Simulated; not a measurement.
Input file:

```yaml
crystal:
  lattice:
    - [5.0230058828, -1.7649709691, 0.00572315]
    - [5.0230058828, 1.7649709691, 0.00572315]
    - [-4.0831645125, 0.0, 7.0469262554]
  atoms:
    - { symbol: Nb, position: [0.1515995255, 0.1515995255, 0.189529221] }
    - { symbol: Nb, position: [0.8484004745, 0.8484004745, 0.810470779] }
    - { symbol: Sb, position: [0.4051069172, 0.4051069172, 0.1151378463] }
    - { symbol: Sb, position: [0.5948930828, 0.5948930828, 0.8848621537] }
    - { symbol: Sb, position: [0.852191828, 0.852191828, 0.464994468] }
    - { symbol: Sb, position: [0.147808172, 0.147808172, 0.535005532] }
basis:
  ecutwfc: 420
kpoints:
  mp_grid: { grid: [10, 10, 6] }
hamiltonian:
  xc: pbesol
scf:
  occupations: { method: gaussian, width: 0.1 }
output:
  forces: true
  stress: true
  eigenvalues: true
relax:
  adjacent_minimum: "off"
  f_tol: 0.01
  max_steps: 30
  cell: { stress_tol: 0.1, fix: [volume] }
```

Command:
```bash
dft run input.yaml --threads 1 --pin off --max-ram 2560MiB --backend cpu --events-out ev --progress --plain --runs-dir out
```

These are results of an electronic-structure code, DFT PBEsol, scalar-relativistic, plane waves, PAW, not measurements.

Part of what the program printed, abridged:

```
Pseudopotentials: kind: paw
Pseudopotential: Nb, paw, valence charge 13, recommended cutoff 420 eV (normal)
Pseudopotential: Sb, paw, valence charge 15, recommended cutoff 420 eV (normal)
Functional definition: PBEsol
Crystal: 6 atoms, lattice volume = 125.031 Å³
Basis set: ecut = 420 eV, 2443 PW (Γ), exchange–correlation on 72×72×120 points (8 copies of the dense FFT grid, shifted against one another)
Bands: 52, of which v1, the nominal top of the filled ones, is band 43 counted from 1 (42 counted from 0)
Symmetry: 4 space group operations
Space group: C2/m (ITA 12), of the structure as read, at distance tolerance 5.0e-5 Å
k-points: 172 of 600
Initial density: superposition of atomic densities (neutral atoms: chi_scale 0, normalization atom), corrected by the library's trained network
Initial wavefunctions: pseudopotential atomic-orbital guess
Functional: x = pbesol(κ = 0.804, μ = 0.12345679), c = pbesol(β = 0.046)
SCF iter   1: F=—  HF=-34625.036618 eV  |F-HF|=—  |Δ(HF+E_count)|=         —  Δρ=6.39e-3  dr2=6.02e-2  ethr=1.77e-3  ⟨swp⟩=7.2  Hψ=36275  notcnv=0
SCF iter   2: F=—  HF=-34625.030240 eV  |F-HF|=—  |Δ(HF+E_count)|=   6.38e-3  Δρ=3.46e-3  dr2=2.00e-2  ethr=7.00e-5  ⟨swp⟩=1.4  Hψ=10447  notcnv=0
SCF iter   3: F=—  HF=-34625.027821 eV  |F-HF|=—  |Δ(HF+E_count)|=   2.42e-3  Δρ=4.05e-4  dr2=4.10e-4  ethr=2.32e-5  ⟨swp⟩=2.0  Hψ=9972  notcnv=0
SCF iter   4: F=—  HF=-34625.027762 eV  |F-HF|=—  |Δ(HF+E_count)|=   5.94e-5  Δρ=1.07e-4  dr2=4.88e-5  ethr=4.77e-7  ⟨swp⟩=2.0  Hψ=10670  notcnv=0
SCF iter   5: F=—  HF=-34625.027849 eV  |F-HF|=—  |Δ(HF+E_count)|=   8.70e-5  Δρ=3.76e-5  dr2=5.23e-6  ethr=5.67e-8  ⟨swp⟩=2.0  Hψ=10572  notcnv=0
SCF iter   6: F=—  HF=-34625.027848 eV  |F-HF|=—  |Δ(HF+E_count)|=   9.39e-7  Δρ=1.17e-5  dr2=3.04e-7  ethr=6.08e-9  ⟨swp⟩=2.0  Hψ=10874  notcnv=0
SCF iter   7: F=-34625.027848 eV  HF=-34625.027848 eV  |F-HF|=1.87e-8  |Δ(HF+E_count)|=   5.27e-8  Δρ=3.77e-6  dr2=2.42e-8  ethr=1.16e-10  ⟨swp⟩=9.8  Hψ=35424  notcnv=0
SCF 1 converged in 7 iterations: F = -34625.027848 eV  dr2 = 2.42e-8
relax step   1: F+E_penalty+E_count = -34625.02784771 eV  Δ(F+E_penalty+E_count) = +0.000e0 eV  max|allowed force component| = 1.325e-1 eV/Å  Δτ_max = 0.0000 Å  P = +7.967 GPa  Ω = 125.031 Å³  fix = [volume]  reactions: volume +7.967 GPa (7 SCF iters, dr2 threshold 1.00e-7 eV, accepted)
Basis set: ecut = 420 eV, 2437 PW (Γ), exchange–correlation on 72×72×120 points (8 copies of the dense FFT grid, shifted against one another)
Initial density: handed on by an earlier stage of this run
Initial wavefunctions: those handed on with the density
SCF iter   1: F=—  HF=-34624.991522 eV  |F-HF|=—  |Δ(HF+E_count)|=         —  Δρ=3.02e-3  dr2=1.24e-2  ethr=1.37e-5  ⟨swp⟩=2.0  Hψ=43577  notcnv=0
SCF iter   2: F=—  HF=-34624.989659 eV  |F-HF|=—  |Δ(HF+E_count)|=   1.86e-3  Δρ=1.84e-3  dr2=5.33e-3  ethr=1.37e-5  ⟨swp⟩=1.0  Hψ=8944  notcnv=0
SCF iter   3: F=—  HF=-34624.988314 eV  |F-HF|=—  |Δ(HF+E_count)|=   1.35e-3  Δρ=2.26e-4  dr2=2.43e-4  ethr=6.19e-6  ⟨swp⟩=2.0  Hψ=11297  notcnv=0
SCF iter   4: F=—  HF=-34624.988363 eV  |F-HF|=—  |Δ(HF+E_count)|=   4.83e-5  Δρ=8.81e-5  dr2=2.47e-5  ethr=2.82e-7  ⟨swp⟩=2.0  Hψ=11119  notcnv=0
SCF iter   5: F=—  HF=-34624.988357 eV  |F-HF|=—  |Δ(HF+E_count)|=   6.15e-6  Δρ=2.69e-5  dr2=2.84e-6  ethr=2.87e-8  ⟨swp⟩=2.0  Hψ=14913  notcnv=0
SCF iter   6: F=-34624.988356 eV  HF=-34624.988356 eV  |F-HF|=5.97e-8  |Δ(HF+E_count)|=   4.34e-7  Δρ=8.78e-6  dr2=1.32e-7  ethr=6.98e-10  ⟨swp⟩=7.3  Hψ=34635  notcnv=0
SCF 2 converged in 6 iterations: F = -34624.988356 eV  dr2 = 1.32e-7
relax step   2: F+E_penalty+E_count = -34624.98835614 eV  Δ(F+E_penalty+E_count) = +3.949e-2 eV  max|allowed force component| = 4.991e-1 eV/Å  Δτ_max = 0.0702 Å  P = +6.548 GPa  Ω = 125.031 Å³  energy of the carried Pulay correction = +2.447e-17 eV  fix = [volume]  (6 SCF iters, dr2 threshold 6.00e-7 eV, rejected (line search))
SCF iter   1: F=—  HF=-34625.034324 eV  |F-HF|=—  |Δ(HF+E_count)|=         —  Δρ=2.34e-3  dr2=7.95e-3  ethr=9.62e-6  ⟨swp⟩=1.9  Hψ=43379  notcnv=0
SCF iter   2: F=—  HF=-34625.033127 eV  |F-HF|=—  |Δ(HF+E_count)|=   1.20e-3  Δρ=1.43e-3  dr2=3.51e-3  ethr=9.24e-6  ⟨swp⟩=1.0  Hψ=8944  notcnv=0
SCF iter   3: F=—  HF=-34625.032263 eV  |F-HF|=—  |Δ(HF+E_count)|=   8.64e-4  Δρ=1.77e-4  dr2=1.47e-4  ethr=4.08e-6  ⟨swp⟩=2.0  Hψ=11303  notcnv=0
SCF iter   4: F=—  HF=-34625.032240 eV  |F-HF|=—  |Δ(HF+E_count)|=   2.22e-5  Δρ=6.23e-5  dr2=1.62e-5  ethr=1.71e-7  ⟨swp⟩=2.0  Hψ=11008  notcnv=0
SCF iter   5: F=—  HF=-34625.032239 eV  |F-HF|=—  |Δ(HF+E_count)|=   1.63e-6  Δρ=1.78e-5  dr2=9.68e-7  ethr=1.89e-8  ⟨swp⟩=2.6  Hψ=13485  notcnv=0
SCF iter   6: F=—  HF=-34625.032328 eV  |F-HF|=—  |Δ(HF+E_count)|=   8.95e-5  Δρ=6.23e-6  dr2=8.30e-8  ethr=1.13e-9  ⟨swp⟩=2.2  Hψ=12459  notcnv=0
SCF iter   7: F=—  HF=-34625.032328 eV  |F-HF|=—  |Δ(HF+E_count)|=   1.07e-8  Δρ=1.98e-6  dr2=7.19e-9  ethr=9.65e-11  ⟨swp⟩=2.0  Hψ=12525  notcnv=0
SCF iter   8: F=—  HF=-34625.032328 eV  |F-HF|=—  |Δ(HF+E_count)|=   1.52e-9  Δρ=5.56e-7  dr2=6.02e-10  ethr=8.36e-12  ⟨swp⟩=2.0  Hψ=14944  notcnv=0
SCF iter   9: F=-34625.032328 eV  HF=-34625.032328 eV  |F-HF|=7.28e-12  |Δ(HF+E_count)|=  1.24e-10  Δρ=1.68e-7  dr2=4.78e-11  ethr=1.00e-12  ⟨swp⟩=4.5  Hψ=27440  notcnv=0
SCF 3 converged in 9 iterations: F = -34625.032328 eV  dr2 = 4.78e-11
relax step   3: F+E_penalty+E_count = -34625.03232827 eV  Δ(F+E_penalty+E_count) = -4.481e-3 eV  max|allowed force component| = 5.966e-3 eV/Å  Δτ_max = 0.0169 Å  P = +7.584 GPa  Ω = 125.031 Å³  energy of the carried Pulay correction = +1.224e-17 eV  fix = [volume]  reactions: volume +7.584 GPa (9 SCF iters, accepted)
Initial wavefunctions: pseudopotential atomic-orbital guess (no wavefunctions were taken with the density)
SCF iter   1: F=—  HF=-34625.032241 eV  |F-HF|=—  |Δ(HF+E_count)|=         —  Δρ=7.28e-6  dr2=4.21e-9  ethr=5.42e-8  ⟨swp⟩=4.2  Hψ=61688  notcnv=0
SCF iter   2: F=—  HF=-34625.032332 eV  |F-HF|=—  |Δ(HF+E_count)|=   9.10e-5  Δρ=3.78e-6  dr2=1.20e-9  ethr=4.90e-12  ⟨swp⟩=2.8  Hψ=17533  notcnv=0
SCF iter   3: F=-34625.032332 eV  HF=-34625.032332 eV  |F-HF|=0.00e0  |Δ(HF+E_count)|=   6.60e-9  Δρ=1.22e-7  dr2=1.09e-11  ethr=1.39e-12  ⟨swp⟩=2.0  Hψ=11404  notcnv=0
SCF iter   4: F=-34625.032332 eV  HF=-34625.032332 eV  |F-HF|=1.46e-11  |Δ(HF+E_count)|=  7.28e-12  Δρ=4.92e-8  dr2=2.82e-12  ethr=1.00e-12  ⟨swp⟩=1.0  Hψ=8944  notcnv=0
SCF iter   5: F=-34625.032332 eV  HF=-34625.032332 eV  |F-HF|=1.46e-11  |Δ(HF+E_count)|=    0.00e0  Δρ=1.44e-8  dr2=5.07e-13  ethr=1.00e-12  ⟨swp⟩=1.0  Hψ=8944  notcnv=0
SCF iter   6: F=-34625.032332 eV  HF=-34625.032332 eV  |F-HF|=0.00e0  |Δ(HF+E_count)|=  7.28e-12  Δρ=4.82e-9  dr2=7.51e-14  ethr=1.00e-12  ⟨swp⟩=1.0  Hψ=8944  notcnv=0
SCF iter   7: F=-34625.032332 eV  HF=-34625.032332 eV  |F-HF|=0.00e0  |Δ(HF+E_count)|=  7.28e-12  Δρ=1.24e-9  dr2=3.55e-15  ethr=1.00e-12  ⟨swp⟩=1.6  Hψ=19487  notcnv=0
SCF 4 converged in 7 iterations: F = -34625.032332 eV  dr2 = 3.55e-15
SCF converged after 7 iterations
Free energy (F): -34625.032332 eV
Harris-Foulkes:  -34625.032332 eV  (|F-HF|=0.00e0)
Internal energy: -34625.027257 eV  (E = F + TS)
E sigma→0 (E₀):  -34625.029795 eV
Entropy (-TS):   -0.005075 eV (-0.846 meV/atom)
Fermi energy:    15.471503 eV
--- Per-component energies (eV) ---
  E_band       = -550.874324
  E_kinetic    = 1635.288355
  E_local      = -6774.805840  (includes V_loc(G=0)·N_el)
  E_nonlocal   = 1707.724989
  E_hartree    = 2955.026527
  E_xc         = -906.222517
  E_vxc        = -821.553033  (∫ρ·V_xc dr)
  E_paw        = -24042.468478  (= ΣΔE_a)
  E_vpaw       = -2207.581856  (= ΣTr[D̂ρ^β])
  E_aug_tail   = 0.000006  (compensation charges beyond the density's cutoff)
  E_ewald      = -9201.275145
  E_core_change = 1.704846  (= ΣΔE_core)
  E_smearing   = -0.005075  (= −TS)
--- Forces (eV/Å), atoms counted from 1 ---
  atom   1  Nb     0.00013702     0.00000000    -0.00330711
  atom   2  Nb    -0.00013702     0.00000000     0.00330711
  atom   3  Sb     0.00416611     0.00000000    -0.00269959
  atom   4  Sb    -0.00416611     0.00000000     0.00269959
  atom   5  Sb    -0.00596612     0.00000000    -0.00098836
  atom   6  Sb     0.00596612     0.00000000     0.00098836
--- Stress (GPa, compression-positive) ---
        7.596809       0.000000       0.034435
        0.000000       7.587934       0.000000
        0.034435       0.000000       7.566140
  P = ⅓ Tr σ = 7.5836 GPa (75.836 kbar)
--- Band table (eV; the first three rows and the last of 172) ---
  k-point 0: bands = ["-39.2838", "-39.2591", "-15.5798", "-15.5244", "-15.4729", "-15.4273", "-15.3898", "-15.3225", "-13.6217", "-13.5205", "-13.4790", "-13.4595", "-13.4316", "-13.4028", "-13.3814", "-13.3768", "-13.3678", "-13.3145", "-13.2447", "-13.2367", "-13.2312", "-13.2105", "-13.1993", "-13.1890", "-13.1836", "-13.1774", "-13.1730", "-13.1313", "2.4175", "4.6822", "6.1377", "7.9141", "9.4782", "10.5707", "11.1476", "12.6072", "13.4987", "13.7994", "13.8329", "13.9056", "14.4024", "14.7443", "15.0872", "16.0288", "17.0070", "17.7991", "18.1399", "18.4605", "18.7847", "18.9754", "19.8976", "19.9265"]
  k-point 1: bands = ["-39.2838", "-39.2592", "-15.5822", "-15.5220", "-15.4746", "-15.4263", "-15.3909", "-15.3203", "-13.6216", "-13.5206", "-13.4791", "-13.4590", "-13.4316", "-13.4028", "-13.3814", "-13.3758", "-13.3676", "-13.3143", "-13.2452", "-13.2379", "-13.2312", "-13.2107", "-13.1992", "-13.1892", "-13.1844", "-13.1772", "-13.1729", "-13.1312", "2.4932", "4.4155", "6.3194", "7.9323", "9.5825", "10.6306", "11.1297", "12.7139", "13.2546", "13.6934", "13.7449", "14.0781", "14.3874", "14.7164", "14.9622", "16.1204", "17.0806", "17.7256", "17.8434", "18.4269", "18.7375", "18.9526", "19.9661", "20.0873"]
  k-point 2: bands = ["-39.2837", "-39.2592", "-15.5868", "-15.5172", "-15.4784", "-15.4241", "-15.3933", "-15.3159", "-13.6213", "-13.5209", "-13.4794", "-13.4582", "-13.4314", "-13.4028", "-13.3815", "-13.3737", "-13.3672", "-13.3137", "-13.2462", "-13.2402", "-13.2310", "-13.2111", "-13.1992", "-13.1895", "-13.1859", "-13.1767", "-13.1728", "-13.1310", "2.6935", "3.9394", "6.5613", "7.9638", "9.8989", "10.7203", "11.1079", "12.6086", "13.0451", "13.6458", "13.6594", "14.0258", "14.4339", "14.6164", "14.9807", "16.0466", "17.2353", "17.5235", "17.5806", "18.3593", "18.6539", "18.9291", "19.8029", "20.2267"]
  k-point 171: bands = ["-39.2835", "-39.2591", "-15.5832", "-15.5246", "-15.4869", "-15.4211", "-15.3869", "-15.3248", "-13.6556", "-13.6024", "-13.4886", "-13.4136", "-13.3967", "-13.3928", "-13.3715", "-13.3550", "-13.3404", "-13.3289", "-13.2603", "-13.2541", "-13.2293", "-13.2001", "-13.1924", "-13.1857", "-13.1853", "-13.1777", "-13.1509", "-13.1477", "3.9260", "4.0341", "5.7406", "5.8217", "9.7180", "9.8103", "12.9464", "13.6686", "13.7741", "13.8827", "14.0292", "14.4228", "14.8363", "14.9045", "15.6104", "15.8294", "16.6541", "16.9821", "17.3740", "18.4277", "18.5712", "18.8196", "19.6478", "20.0000"]
--- Relaxed structure (3 steps of the walk, 2 accepted, 1 SCFs on fresh bases) ---
  F+E_penalty+E_count = -34625.03233234 eV   max|allowed force component| = 5.966e-3 eV/Å   (the final SCF, on the basis selected at the relaxed cell)
  cell:  # Å, volume = 125.0310 Å³
    - [5.03754354, -1.75906916, 0.00961663]
    - [5.03754354, 1.75906916, 0.00961663]
    - [-4.08951988, 0.0, 7.04701209]
  atoms:
    - { symbol: Nb, position: [0.15162213, 0.15162213, 0.18919915] }
    - { symbol: Nb, position: [0.84837786, 0.84837786, 0.81080084] }
    - { symbol: Sb, position: [0.40523682, 0.40523682, 0.11729236] }
    - { symbol: Sb, position: [0.59476317, 0.59476317, 0.88270763] }
    - { symbol: Sb, position: [0.85285404, 0.85285404, 0.46540142] }
    - { symbol: Sb, position: [0.14714595, 0.14714595, 0.53459857] }
```

The relaxation met its thresholds.

The run took 5.3 min on 1 thread of Arm Neoverse V1 (shared host), peak memory 0.96 GiB.